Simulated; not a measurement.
# Structure relaxation of Mg2FeH6

The calculation used DFT PBEsol, scalar-relativistic, plane waves, PAW. Cutoff 420 eV, Γ-centred k mesh, Gaussian smearing, no spin polarisation in the final step.

The start is a database structure of Mg2FeH6, space group Fm-3m (No. 225).

```
CELL_PARAMETERS angstrom
0.00000 3.21500 3.21500
3.21500 0.00000 3.21500
3.21500 3.21500 0.00000
ATOMIC_POSITIONS crystal
Mg 0.25000 0.25000 0.25000
Mg 0.75000 0.75000 0.75000
Fe 0.00000 0.00000 0.00000
H 0.75800 0.24200 0.24200
H 0.24200 0.75800 0.24200
H 0.24200 0.75800 0.75800
H 0.75800 0.24200 0.75800
H 0.24200 0.24200 0.75800
H 0.75800 0.75800 0.24200
```

Steps on the 8×8×8 mesh (9 atoms). 5 of 7 steps are shown, and the free energy counts from the last. Trial steps that were taken back and renewals of the plane-wave basis can be among the rows.

```
step  ΔF (meV/atom) V (Å³/atom) P (GPa) largest force component (eV/Å)
   1            2.9         7.38    -3.12                           0.000
   2            0.6         6.94     1.34                           0.101
   3           -0.3         7.11    -0.16                           0.008
   5            0.0         7.10    -0.09                           0.004
   7            0.0         7.09     0.00                           0.000
```

A final relaxation ran on a 8×8×8 mesh. The relaxed crystal, Fm-3m (No. 225):

```
Mg Fe H
1.0
     0.00000    3.17199    3.17199
     3.17199    0.00000    3.17199
     3.17199    3.17199    0.00000
Mg Fe H
2 1 6
Cartesian
  1.5860 1.5860 1.5860
  4.7580 4.7580 4.7580
  0.0000 0.0000 0.0000
  1.5505 3.1720 3.1720
  3.1720 1.5505 3.1720
  4.7934 3.1720 3.1720
  3.1720 4.7934 3.1720
  3.1720 3.1720 1.5505
  3.1720 3.1720 4.7934
```

```json
{
  "Volume per atom": "7.09 Å³",
  "Density": "2.87 g/cm³",
  "Energy over the elements": "-0.383 eV/atom",
  "Gap on the 8×8×8 mesh": "1.80 eV"
}
```

Formation energies are uncorrected and refer to the elements' standard structures at the same level (H₂ as a molecule).

The final run used a 8×8×8 mesh on its 9-atom cell and 0.02 eV smearing.

A structure relaxed within its symmetry needn't be a true minimum.

Cost: 2 runs of about 1 core-minutes in all, on AMD EPYC (Zen 3) (shared hosts).